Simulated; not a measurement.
I need a frozen displacement of one atom of CsCaBr₃, space group Pm-3m. Use the DFT code, driven from Python. Use (first run): PBEsol, PAW, the default cutoff (420 eV here), 4×4×4 k-points, fixed occupations.

```yaml
crystal:
  lattice:
    - [5.70867, 0.00000, 0.00000]
    - [0.00000, 5.70867, 0.00000]
    - [0.00000, 0.00000, 5.70867]
  atoms:
    - { symbol: Cs, position: [0.00000, 0.00000, 0.00000] }
    - { symbol: Ca, position: [0.50000, 0.50000, 0.50000] }
    - { symbol: Br, position: [0.50000, 0.00000, 0.50000] }
    - { symbol: Br, position: [0.00000, 0.50000, 0.50000] }
    - { symbol: Br, position: [0.50000, 0.50000, 0.00000] }
```

Script `cscabr3_push.py`:
```python
"""Energy and force of CsCaBr3 as one atom is pushed off its site."""

from dataclasses import dataclass

import dft as az
import numpy as np
from pymatgen.core import Lattice, Structure
from pymatgen.io.ase import AseAtomsAdaptor


@dataclass
class Options:
    xc: str = "pbesol"
    smearing: str = "Fixed"
    kmesh: tuple[int, ...] = (4, 4, 4)


settings = Options()

pmg_structure = Structure(
    Lattice([(5.70866573, 0.0, 0.0), (0.0, 5.70866573, 0.0), (0.0, 0.0, 5.70866573)]),
    ["Cs", "Ca", "Br", "Br", "Br"],
    [
        (0.0, 0.0, 0.0),
        (0.5, 0.5, 0.5),
        (0.5, 0.0, 0.5),
        (0.0, 0.5, 0.5),
        (0.5, 0.5, 0.0),
    ],
)
crystal = az.Crystal.from_ase(AseAtomsAdaptor.get_atoms(pmg_structure))

inverse = np.linalg.inv(np.array(crystal.lattice.vectors))
home = np.array(crystal.sites[4].position)
values = np.linspace(-0.05, 0.05, 5)
energies, pulls = [], []
for shift in values:
    moved = crystal.move(4, to=home + shift * inverse[1])
    job = (
        moved.calculation()
        .functional(settings.xc)
        .pseudopotentials("paw")
        .occupations(settings.smearing)
        .kpoints(*settings.kmesh)
        .forces()
    )
    data = job.run().report
    energies.append(data["free_energy_ev"])
    pulls.append(data["forces_ev_ang"][4][1])

# the force is minus the slope of the free energy
print("shift (A)   dE (eV)   force along y (eV/A)")
for shift, e, f in zip(values, energies, pulls):
    print(f"{shift:8.3f} {e - energies[2]:10.5f} {f:12.4f}")
print(f"stiffness from energies {2 * np.polyfit(values, energies, 2)[0]:.3f}, from forces {-np.polyfit(values, pulls, 1)[0]:.3f} eV/A^2")
```

Output of `python cscabr3_push.py`:
```text
DeckWarning: basis.ecutwfc = 420 eV, auto-derived from the records' recommended cutoffs: set by Cs (normal level)
shift (A)   dE (eV)   force along y (eV/A)
  -0.050    0.00057       0.0230
  -0.025    0.00014       0.0115
   0.000    0.00000      -0.0000
   0.025    0.00014      -0.0115
   0.050    0.00057      -0.0230
stiffness from energies 0.460, from forces 0.460 eV/A^2
```
(Warnings from the package without file and line.)

Reading the output:
- This cell is a computed structure, which may not be the phase found in nature.
- All periodic images of the atom move with it, so the curvature is one diagonal element of the zone-centre force constants and no normal mode; a positive value doesn't exclude soft modes in which several atoms move.
- Timing: 41 s on 1 thread of Arm Neoverse V1, with other jobs on the host, peak memory 0.53 GiB.
